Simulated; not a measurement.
# CsHgF3: Wannier functions and tight-binding models

Aim: build maximally localised Wannier functions for CsHgF3 from several sets of trial orbitals, and check spreads and centres, and how well the models interpolate the bands. Plan: PBE, anion s p, 4×4×4; PBE, anion s p, 6×6×6; PBE, anion p, 4×4×4; PBE, metal d and anion p, 4×4×4; PBE, metal d, 4×4×4; r2SCAN, anion s p, 4×4×4; r2SCAN, metal d and anion p, 4×4×4 (level, trial orbitals, Wannier mesh).

Method: plane waves, PAW.

2 further runs of the same task are left out: 2 that didn't finish.

## Step 1: The starting structure

The structure is cubic, space group Pm-3m (No. 221). Conventional cell: a = 4.585 Å, b = 4.585 Å, c = 4.585 Å, α = 90.00°, β = 90.00°, γ = 90.00°. Cs (site symmetry m-3m) is surrounded by 12 F at 3.24 Å. Hg (site symmetry m-3m) is surrounded by 6 F at 2.29 Å. F (site symmetry 4/mmm) has 2 Hg at 2.29 Å and 4 Cs at 3.24 Å as nearest neighbours.

Structure file:

```
CELL_PARAMETERS angstrom
4.58537 0.00000 0.00000
0.00000 4.58537 0.00000
0.00000 0.00000 4.58537
ATOMIC_POSITIONS crystal
Cs 0.00000 0.00000 0.00000
Hg 0.50000 0.50000 0.50000
F 0.00000 0.50000 0.50000
F 0.50000 0.00000 0.50000
F 0.50000 0.50000 0.00000
```

The cell was relaxed beforehand with r2SCAN; those runs aren't shown. No run includes spin-orbit coupling, which matters for Cs, Hg.

## Step 2: PBE, anion s p, 4×4×4

Contents of input.yaml:

```yaml
crystal:
  lattice:
    - [4.585370176, 0.0, 0.0]
    - [0.0, 4.585370176, 0.0]
    - [0.0, 0.0, 4.585370176]
  atoms:
    - { symbol: Cs, position: [0.0, 0.0, 0.0] }
    - { symbol: Hg, position: [0.5, 0.5, 0.5] }
    - { symbol: F, position: [0.0, 0.5, 0.5] }
    - { symbol: F, position: [0.5, 0.0, 0.5] }
    - { symbol: F, position: [0.5, 0.5, 0.0] }
kpoints:
  mp_grid: { grid: [4, 4, 4] }
  band_path:
    path:
      - [[0.0, 0.0, 0.0], [-6.363364760364e-53, 0.5, 3.500135340717e-36], [0.5, 0.5, -1.916324099043e-34], [0.0, 0.0, 0.0], [0.5, 0.5, 0.5], [-6.363364760364e-53, 0.5, 3.500135340717e-36]]
      - [[0.5, 0.5, 0.5], [0.5, 0.5, -1.916324099043e-34]]
    npoints: 10
hamiltonian:
  xc: pbe
scf:
  occupations: { method: fixed }
  n_extra_bands: 6
output:
  forces: false
  stress: false
  eigenvalues: true
  wannier:
    kmesh: [4, 4, 4]
    projections: [{ species: F, l: s, shell: 2 }, { species: F, l: p, shell: 2 }]
    minimise: true
    write_hr: true
    conv_tol: 1.0e-08
    max_iter: 3000
  write_density: true
  write_potential: true
  elf: true
  volumetric_format: npy
```

Command:

```console
$ dft run input.yaml --threads 2 --pin off --max-ram 20275MiB --backend cpu --events-out ev --progress --plain --runs-dir out
```

What it wrote:

```text
scf.n_extra_bands = 6 over 25 filled bands (N_el = 50.0): the run solves 31 bands
Engine: dft, x86_64-unknown-linux-gnu
Pseudopotentials: kind: paw
Pseudopotential: Cs, paw, valence charge 9, recommended cutoff 420 eV (normal), Cs.paw
Pseudopotential: Hg, paw, valence charge 20, recommended cutoff 420 eV (normal), Hg.paw
Pseudopotential: F, paw, valence charge 7, recommended cutoff 420 eV (normal), F.paw
Functional definition: PBE
  parameter kappa = 0.804
  parameter beta = 0.06672455060314922
  exchange = pbe_x(kappa = kappa, mu = beta*pi^2/3)
  correlation = pbe_c(beta = beta)
Crystal: 5 atoms, lattice volume = 96.410 Å³
Basis set: ecut = 420 eV, 1863 PW (Γ)
Bands: 31, of which v1, the nominal top of the filled ones, is band 25 counted from 1 (24 counted from 0)
Symmetry: 48 space group operations
Space group: Pm-3m (ITA 221), of the structure as read, at distance tolerance 4.6e-5 Å
k-points: 10 of 64
Non-local potential: Cs, projectors of the file, l = 0: 3, l = 1: 2, l = 2: 2, l = 3: 2
Non-local potential: Hg, projectors of the file, l = 0: 3, l = 1: 2, l = 2: 2, l = 3: 1
Non-local potential: F, projectors of the file, l = 0: 2, l = 1: 2, l = 2: 1
PAW form: soft (Blöchl's): semilocal exchange-correlation on the pseudo side does not see the compensation charge
PAW one-centre angular grid: Cs, 194 points (default); XC on 64 Gauss nodes
PAW one-centre angular grid: Hg, 590 points (default); XC on 64 Gauss nodes
PAW one-centre angular grid: F, 110 points (default); XC on 64 Gauss nodes
Initial density: superposition of atomic densities (neutral atoms: chi_scale 0, normalization atom), corrected by the library's trained network
Initial wavefunctions: pseudopotential atomic-orbital guess
Functional: x = pbe(κ = 0.804, μ = 0.2195149727645171), c = pbe(β = 0.06672455060314922)
SCF iter   1: F=—  HF=-21910.857242 eV  |F-HF|=—  |Δ(HF+E_count)|=         —  Δρ=5.82e-4  dr2=1.36e-4  ethr=1.77e-3  ⟨swp⟩=4.7  Hψ=1088  notcnv=0  defer=32
preconditioner: auto → Resta (q_TF=auto, 2.445 Å⁻¹)  ε∞=3.9  [insulator: Δε(μ)=0.670 eV  Ē_g=14.365 eV  n_scr=26 (ndim 8)  ℏωp=24.5 eV  f_vac=0.072  ε∞_Penn≈3.9]
SCF iter   2: F=—  HF=-21910.859411 eV  |F-HF|=—  |Δ(HF+E_count)|=   2.17e-3  Δρ=4.33e-4  dr2=8.90e-5  ethr=2.72e-7  ⟨swp⟩=3.1  Hψ=783  notcnv=0  defer=37
SCF iter   3: F=—  HF=-21910.859453 eV  |F-HF|=—  |Δ(HF+E_count)|=   4.23e-5  Δρ=2.09e-4  dr2=1.46e-5  ethr=1.78e-7  ⟨swp⟩=2.0  Hψ=371  notcnv=0  defer=32
SCF iter   4: F=—  HF=-21910.859548 eV  |F-HF|=—  |Δ(HF+E_count)|=   9.45e-5  Δρ=1.11e-4  dr2=7.86e-6  ethr=2.91e-8  ⟨swp⟩=2.0  Hψ=525  notcnv=0  defer=35
SCF iter   5: F=—  HF=-21910.859546 eV  |F-HF|=—  |Δ(HF+E_count)|=   1.43e-6  Δρ=4.77e-5  dr2=1.59e-6  ethr=1.57e-8  ⟨swp⟩=2.1  Hψ=406  notcnv=0  defer=35
SCF iter   6: F=—  HF=-21910.859546 eV  |F-HF|=—  |Δ(HF+E_count)|=   3.10e-7  Δρ=1.33e-5  dr2=1.23e-7  ethr=3.18e-9  ⟨swp⟩=2.0  Hψ=384  notcnv=0  defer=35
SCF iter   7: F=-21910.859546 eV  HF=-21910.859546 eV  |F-HF|=3.66e-9  |Δ(HF+E_count)|=   2.78e-8  Δρ=2.72e-6  dr2=5.46e-9  ethr=2.00e-10  ⟨swp⟩=8.5  Hψ=1117  notcnv=0
SCF 1 converged in 7 iterations: F = -21910.859546 eV  dr2 = 5.46e-9
NSCF: frozen V_eff on 62 k-points
NSCF: frozen V_eff on 13 k-points
the Wannier pass solved 13 of the 64 points of its mesh, and has the states at the others by symmetry: states obtained by the crystal's operations at points that were solved too leave a residual of 3.71e-13 eV (read by the count's bands and the next), within 4.17e-6 eV
SCF converged after 7 iterations
Free energy (F): -21910.859546 eV
Harris-Foulkes:  -21910.859546 eV  (|F-HF|=3.66e-9)
Internal energy: -21910.859546 eV  (E = F + TS)
E sigma→0 (E₀):  -21910.859546 eV
Fermi energy:    5.576527 eV
--- Per-component energies (eV) ---
  E_band       = -603.921039
  E_kinetic    = 1363.382210
  E_local      = -5785.567272  (includes V_loc(G=0)·N_el)
  E_nonlocal   = 327.645297
  E_hartree    = 2421.541639
  E_xc         = -632.998349
  E_vxc        = -694.001339  (∫ρ·V_xc dr)
  E_paw        = -15612.616374  (= ΣΔE_a)
  E_vpaw       = -658.468784  (= ΣTr[D̂ρ^β])
  E_aug_tail   = 0.007293  (compensation charges beyond the density's cutoff)
  E_ewald      = -3992.253990
  E_smearing   = -0.000000  (= −TS)
  E_closure    = 0.000000  (closes the sum)
  Σ components = -21910.859546   (vs F -21910.859546, Δ=0.00e0)
--- Band table (eV; the first three rows and the last of 10) ---
  k-point 0: bands = ["-106.7149", "-55.2566", "-55.2566", "-55.2566", "-15.8313", "-15.5494", "-15.5494", "-13.4634", "-0.4758", "-0.4758", "-0.4758", "1.1786", "1.1786", "1.1786", "1.6637", "1.6637", "1.9745", "1.9745", "1.9745", "3.2363", "3.2363", "3.2363", "3.4832", "3.4832", "3.4832", "6.2456", "12.2276", "12.2276", "13.5425", "14.9108", "14.9108"]
  k-point 1: bands = ["-106.7149", "-55.2567", "-55.2566", "-55.2566", "-15.7767", "-15.5541", "-15.5484", "-13.4781", "-0.5501", "-0.4383", "-0.4383", "0.2220", "1.0930", "1.0930", "1.1813", "1.6649", "1.9376", "1.9376", "2.9542", "3.1749", "3.2591", "3.2591", "3.3614", "3.5580", "3.5580", "7.3982", "12.5113", "12.5695", "13.9644", "14.4200", "14.4200"]
  k-point 2: bands = ["-106.7149", "-55.2568", "-55.2566", "-55.2566", "-15.7093", "-15.5712", "-15.5475", "-13.4928", "-0.7547", "-0.4034", "-0.4034", "-0.2973", "1.0388", "1.0388", "1.1839", "1.6661", "1.8795", "1.8795", "2.8525", "3.1157", "3.2031", "3.2031", "3.5913", "3.7072", "3.7072", "8.8113", "11.9404", "12.9529", "14.1206", "14.1206", "15.0102"]
  k-point 9: bands = ["-106.7149", "-55.2567", "-55.2567", "-55.2567", "-15.5488", "-15.5488", "-15.5488", "-13.4763", "-1.0048", "-1.0048", "-1.0048", "-0.6205", "-0.6205", "-0.3267", "1.0078", "1.0078", "1.0078", "3.5846", "3.5846", "3.5846", "3.8904", "3.8904", "3.8904", "5.5765", "5.5765", "11.1087", "11.7240", "11.7240", "11.7240", "16.4995", "16.4995"]
Wannier search: line search 1 of at most 3000: gauge-dependent spread (as the search counts it) 1.8119601 Å², largest recent change 1.4e-1 Å² and fall left 1.0e-4 Å² against conv_tol 1.0e-8 Å², 0 stops escaped
Wannier search: line search 100 of at most 3000: gauge-dependent spread (as the search counts it) 1.0918910 Å², largest recent change 5.9e-8 Å² and fall left 2.0e-9 Å² against conv_tol 1.0e-8 Å², 2 stops escaped
WARN: <dir> 56 periodic images of 56 elements of H(R) lie 4.88e-4 to 1.95e-3 Å beyond their element's nearest image, near the 9.77e-4 Å window within which an element is shared among its images; whether they share it moves the interpolated H(k) by 4.6e-3 eV (Frobenius norm, root mean square over the Brillouin zone); at the model's own mesh points H(k) does not change
```

It took 4 s on 2 threads of AMD EPYC 7R13 (Zen 3), shared host; peak memory 0.58 GiB.

wannier.win, as written (k points left out):

```
! dft wannier90 interface
! projections by site (counted from 0) and shell: 2 2S, 3 2S, 4 2S, 2 2P, 3 2P, 4 2P
! states of the run's bands (counted from 1): 5-7, combinations of 9-25
! their least projectability: 0.6971
num_bands = 12
num_wann  = 12
num_iter  = 2000
conv_tol = 1e-8
conv_window = 5
guiding_centres = true
write_hr = true

begin unit_cell_cart
Ang
  4.585370176  0.0  0.0
  0.0  4.585370176  0.0
  0.0  0.0  4.585370176
end unit_cell_cart

begin atoms_frac
Cs  0.0  0.0  0.0
Hg  0.5  0.5  0.5
F  0.0  0.5  0.5
F  0.5  0.0  0.5
F  0.5  0.5  0.0
end atoms_frac

mp_grid = 4 4 4
```

wannier.win names the bands that the functions span: 5-7, combinations of 9-25 (counted from 1; 25 are filled). Combinations are drawn from entangled bands, so such a model needn't follow any one band.

The head of wannier.spreads.toml:

```toml
omega_i_ang2 = 14.365411786763659
omega_d_ang2 = 0.0008992252206634052
omega_od_ang2 = 1.0909918098177094
omega_total_ang2 = 15.457302821802031
least_projectability = 0.6971365150686307
b_vectors_match_mmn = true
n_iter = 104
converged = true
rejected_fitted_steps = 1
```

The functions (centres in Å, on-site energies from the top of the filled bands):

| n | x | y | z | spread (Å²) | on-site (eV) | nearest atoms | distance (Å) |
| --- | --- | --- | --- | --- | --- | --- | --- |
| 1 | 0.066 | 2.032 | 2.362 | 0.995 | -7.682 | F3 | 0.28 |
| 2 | 2.032 | 0.066 | 2.360 | 0.995 | -7.681 | F4 | 0.28 |
| 3 | 2.369 | 2.034 | 0.066 | 0.995 | -7.685 | F5 | 0.28 |
| 4 | 0.066 | 2.361 | 2.032 | 0.995 | -7.682 | F3 | 0.28 |
| 5 | -0.210 | 2.294 | 2.294 | 2.166 | -5.360 | F3 | 0.21 |
| 6 | 0.068 | 2.483 | 2.482 | 0.997 | -7.722 | F3 | 0.28 |
| 7 | 2.363 | 0.066 | 2.033 | 0.995 | -7.683 | F4 | 0.28 |
| 8 | 2.482 | 0.068 | 2.484 | 0.997 | -7.722 | F4 | 0.28 |
| 9 | 2.294 | -0.210 | 2.294 | 2.166 | -5.360 | F4 | 0.21 |
| 10 | 2.294 | 2.294 | -0.210 | 2.166 | -5.360 | F5 | 0.21 |
| 11 | 2.477 | 2.488 | 0.068 | 0.997 | -7.722 | F5 | 0.28 |
| 12 | 2.030 | 2.354 | 0.066 | 0.995 | -7.680 | F5 | 0.28 |

The largest hoppings ⟨m, 0|H|n, R⟩, one of each Hermitian pair (signs follow the phases of the functions):

| m | n | R | distance (Å) | t (eV) |
| --- | --- | --- | --- | --- |
| 3 | 11 | 0 0 0 | 0.47 | -5.534 |
| 7 | 8 | 0 0 0 | 0.47 | 5.533 |
| 1 | 6 | 0 0 0 | 0.47 | -5.532 |
| 4 | 6 | 0 0 0 | 0.47 | 5.532 |
| 2 | 8 | 0 0 0 | 0.47 | -5.532 |
| 11 | 12 | 0 0 0 | 0.47 | -5.531 |
| 3 | 12 | 0 0 0 | 0.47 | -5.513 |
| 2 | 7 | 0 0 0 | 0.47 | 5.513 |

Interpolated bands at the corners of the path, eV from the top of the filled bands (the lowest 4 left out):

| point | e5 | e6 | e7 | e8 | e9 | e10 | e11 | e12 |
| --- | --- | --- | --- | --- | --- | --- | --- | --- |
| Γ | -3.60 | -3.60 | -2.34 | -2.34 | -2.34 | -2.09 | -2.09 | -2.09 |
| X | -3.70 | -2.72 | -2.61 | -2.46 | -2.37 | -2.37 | -1.87 | -1.87 |
| M | -3.54 | -2.22 | -2.22 | -2.09 | -2.01 | -2.01 | -2.00 | -0.27 |
| Γ | -3.60 | -3.60 | -2.34 | -2.34 | -2.34 | -2.09 | -2.09 | -2.09 |
| R | -1.99 | -1.99 | -1.99 | -1.69 | -1.69 | -1.69 | -0.27 | -0.27 |
| X | -3.70 | -2.72 | -2.61 | -2.46 | -2.37 | -2.37 | -1.87 | -1.87 |
| R | -1.99 | -1.99 | -1.99 | -1.69 | -1.69 | -1.69 | -0.27 | -0.27 |
| M | -3.54 | -2.22 | -2.22 | -2.09 | -2.01 | -2.01 | -2.00 | -0.27 |

Along the path each interpolated band stays within 0.01, 0.00, 0.00, 0.55, 0.87, 0.31, 0.12, 0.05, 0.08, 0.19, 0.64, 0.42 eV of the nearest computed level, from the lowest band up.

Density in a lattice plane of the grid's cell (edges 4.59 and 4.59 Å, at 0.500 of the third edge), which holds Hg and F.

Values in e/Å³, 12 rows by 12 columns:
```
 0.02  0.02  0.03  0.10  0.53  2.81  5.53  2.81  0.53  0.10  0.03  0.02
 0.03  0.03  0.03  0.06  0.20  0.57  0.88  0.57  0.20  0.06  0.03  0.03
 0.13  0.10  0.06  0.07  0.17  0.36  0.47  0.36  0.17  0.07  0.06  0.10
 0.87  0.53  0.20  0.17  0.52  1.85  2.94  1.85  0.52  0.17  0.20  0.53
 6.46  2.81  0.57  0.36  1.85  6.96 10.44  6.96  1.85  0.36  0.57  2.81
12.81  5.53  0.88  0.47  2.94 10.44 15.66 10.44  2.94  0.47  0.88  5.53
 6.46  2.81  0.57  0.36  1.85  6.96 10.44  6.96  1.85  0.36  0.57  2.81
 0.87  0.53  0.20  0.17  0.52  1.85  2.94  1.85  0.52  0.17  0.20  0.53
 0.13  0.10  0.06  0.07  0.17  0.36  0.47  0.36  0.17  0.07  0.06  0.10
 0.03  0.03  0.03  0.06  0.20  0.57  0.88  0.57  0.20  0.06  0.03  0.03
 0.02  0.02  0.03  0.10  0.53  2.81  5.53  2.81  0.53  0.10  0.03  0.02
 0.02  0.02  0.03  0.13  0.87  6.46 12.81  6.46  0.87  0.13  0.03  0.02
```
Columns run along the first of these edges and rows up along the second, over one cell in 12 and 12 even steps from the bottom left corner. Atoms in the plane (fractional): Hg at (0.50, 0.50), F at (0.00, 0.50), F at (0.50, 0.00).

ELF in the same plane.

Ten even steps from ' ' (0.00) to '@' (0.82):
```
          ..--**%%@@@@%%##%%@@@@%%**--..        
            ::++##%%@@@@@@@@@@%%##++::          
            ..::==++##########++==::..          
....            ..::::------::::..            ..
====::..        ..................        ..::==
####**==..    ..::----======----::..    ..==**##
@@@@%%**--....::--==++******++==--::....--**%%@@
@@@@@@%%++::..--==++**********++==--..::++%%@@@@
##%%@@@@**::..--++****######****++--..::**@@@@%%
**##@@@@**::..--++**####%%####**++--..::**@@@@##
##%%@@@@**::..--++****######****++--..::**@@@@%%
@@@@@@%%++::..--==++**********++==--..::++%%@@@@
@@@@%%**--....::--==++******++==--::....--**%%@@
####**==..    ..::----======----::..    ..==**##
====::..        ..................        ..::==
....            ..::::------::::..            ..
            ..::==++##########++==::..          
            ::++##%%@@@@@@@@@@%%##++::          
          ..--**%%@@@@%%##%%@@@@%%**--..        
          ..==##@@@@@@##**##@@@@@@##==..        
```
Columns run along the first of these edges and rows up along the second, over one cell in 24 and 20 even steps from the bottom left corner. Atoms in the plane (fractional): Hg at (0.50, 0.50), F at (0.00, 0.50), F at (0.50, 0.00).

Both are smooth fields of the valence electrons: close to the nuclei they are not physical.

Outside the cores ELF peaks at 0.83 in the shell around F, 0.6 Å from F.

## Step 3: PBE, anion s p, 6×6×6

Edit input.yaml of step 2 so:

```diff
@@ -28,3 +28,3 @@
   wannier:
-    kmesh: [4, 4, 4]
+    kmesh: [6, 6, 6]
     projections: [{ species: F, l: s, shell: 2 }, { species: F, l: p, shell: 2 }]
@@ -34,5 +34 @@
     max_iter: 3000
-  write_density: true
-  write_potential: true
-  elf: true
-  volumetric_format: npy
```

Command:

```console
$ dft run input.yaml --threads 2 --pin off --max-ram 20275MiB --backend cpu --events-out ev --progress --plain --runs-dir out
```

What it wrote (excerpt; [...] marks lines left out):

```text
scf.n_extra_bands = 6 over 25 filled bands (N_el = 50.0): the run solves 31 bands
[...]
[... 5 set-up lines as earlier in the session ...]
[...]
Crystal: 5 atoms, lattice volume = 96.410 Å³
Basis set: ecut = 420 eV, 1863 PW (Γ)
[...]
Free energy (F): -21910.859546 eV
[...]
E sigma→0 (E₀):  -21910.859546 eV
Fermi energy:    5.576527 eV
[...]
--- Band table (eV; the first three rows and the last of 10) ---
[...]
Wannier search: line search 1 of at most 3000: gauge-dependent spread (as the search counts it) 1.8333987 Å², largest recent change 2.2e-1 Å² and fall left 1.1e-4 Å² against conv_tol 1.0e-8 Å², 0 stops escaped
WARN: <dir> 418 periodic images of 418 elements of H(R) lie 4.88e-4 to 1.95e-3 Å beyond their element's nearest image, near the 9.77e-4 Å window within which an element is shared among its images; whether they share it moves the interpolated H(k) by 3.4e-3 eV (Frobenius norm, root mean [...]
```

Run time: 5.8 s. Hardware: 2 threads of AMD EPYC 7R13 (Zen 3), shared host; peak memory 0.7 GiB.

wannier.win names the bands that the functions span: 5-7, combinations of 9-25 (counted from 1; 25 are filled). Combinations are drawn from entangled bands, so such a model needn't follow any one band.

The head of wannier.spreads.toml:

```toml
omega_i_ang2 = 17.41581743637795
omega_d_ang2 = 0.0009239744155222688
omega_od_ang2 = 1.0950347118657409
omega_total_ang2 = 18.511776122659214
least_projectability = 0.674995575232071
b_vectors_match_mmn = true
n_iter = 98
converged = true
rejected_fitted_steps = 3
```

The functions (centres in Å, on-site energies from the top of the filled bands):

| n | x | y | z | spread (Å²) | on-site (eV) | nearest atoms | distance (Å) |
| --- | --- | --- | --- | --- | --- | --- | --- |
| 1 | 0.064 | 2.362 | 2.553 | 1.074 | -7.720 | F3 | 0.28 |
| 2 | 2.035 | 0.064 | 2.215 | 1.074 | -7.721 | F4 | 0.28 |
| 3 | 2.352 | 2.030 | -0.064 | 1.074 | -7.718 | F5 | 0.28 |
| 4 | 0.065 | 2.483 | 2.103 | 1.076 | -7.738 | F3 | 0.28 |
| 5 | -0.197 | 2.293 | 2.292 | 2.946 | -5.221 | F3 | 0.20 |
| 6 | 0.064 | 2.033 | 2.223 | 1.074 | -7.720 | F3 | 0.28 |
| 7 | 2.489 | 0.065 | 2.109 | 1.076 | -7.737 | F4 | 0.28 |
| 8 | 2.353 | 0.064 | 2.555 | 1.074 | -7.718 | F4 | 0.28 |
| 9 | 2.293 | -0.197 | 2.292 | 2.946 | -5.221 | F4 | 0.20 |
| 10 | 2.293 | 2.293 | 0.197 | 2.946 | -5.221 | F5 | 0.20 |
| 11 | 2.489 | 2.476 | -0.065 | 1.076 | -7.737 | F5 | 0.28 |
| 12 | 2.035 | 2.371 | -0.064 | 1.074 | -7.721 | F5 | 0.28 |

Along the path each interpolated band stays within 0.00, 0.00, 0.00, 0.41, 0.90, 0.31, 0.12, 0.05, 0.10, 0.19, 0.64, 0.37 eV of the nearest computed level, from the lowest band up.

[end of part 1 of 3]
